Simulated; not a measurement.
The system is TiSi.

```xyz
2
Lattice="3.7989 0.0000 0.0000 0.0000 1.8067 2.1395 0.0000 -1.8067 2.1395" Properties=species:S:1:pos:R:3 pbc="T T T"
Ti    0.0000    0.0000    0.1919
Si    1.8995    0.0000    2.3819
```

The cell comes from a database or a generator and needn't be the stable form of this composition.

Program: an electronic-structure code. Alike in all runs: task band structure; potentials or basis all-electron LAPW, scalar-relativistic; no spin polarisation; cell as given; k mesh 7 × 10 × 10; smearing fermi-dirac 0.05 eV; basis error allowed 0.001 eV/atom.

**Question.** Order these runs on this cell by their pressure, lowest first.
A. level r2SCAN; cutoff (eV) 238
B. level PBEsol; cutoff (eV) 237
C. level LDA; cutoff (eV) 237

**Answer.** C (-8.0 GPa), B (-4.5 GPa), A (-2.0 GPa).

Cost: 3 timed runs behind this (inputs of 2 atoms) took 20 to 24 s of wall time each, on one thread of Intel Xeon Platinum 8488C (Sapphire Rapids). The hosts were shared, and the program was a development build.
